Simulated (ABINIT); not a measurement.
TaP:

```
Ta P
1.0
    -1.66250    1.66250    5.70070
     1.66250   -1.66250    5.70070
     1.66250    1.66250   -5.70070
Ta P
2 2
Direct
  0.74958 0.74958 0.00000
  0.49958 0.99958 0.50000
  0.16642 0.16642 0.00000
  0.91642 0.41642 0.50000
```

The cell is a database's computed one.

Base run:

* Program: ABINIT 10.8.3 (patched build)
* Functional: PBEsol
* Potentials or basis: JTH PAW PBE v2.0
* Cutoff: 544 eV
* k mesh: 9 × 9 × 9
* Occupations: fermi-dirac, width 0.05 eV
* Spin: no spin polarisation

Its results: band gap on the k mesh none (metal or under the smearing width); pressure -4.0 GPa; largest force 0.007 eV/Å.

Question: The run is repeated on the same cell with these changes: k mesh from 9 × 9 × 9 to 4 × 4 × 4. What comes out?

Answer: Band gap on the k mesh none (metal or under the smearing width); pressure -3.5 GPa; largest force 0.034 eV/Å.

Caveats: some runs use coarse meshes; the PAW data sets were made with another functional, which shifts forces and pressure a little.

Cost: of two timed runs behind this (PBEsol single point; inputs of 4 atoms), the shorter needed 33 s of wall time and the longer 2.9 min, on one thread of Intel Xeon Platinum 8581C (Emerald Rapids). Launch command: `abinit run.abi > log 2>&1`. The hosts were shared with other jobs, which can slow a run.
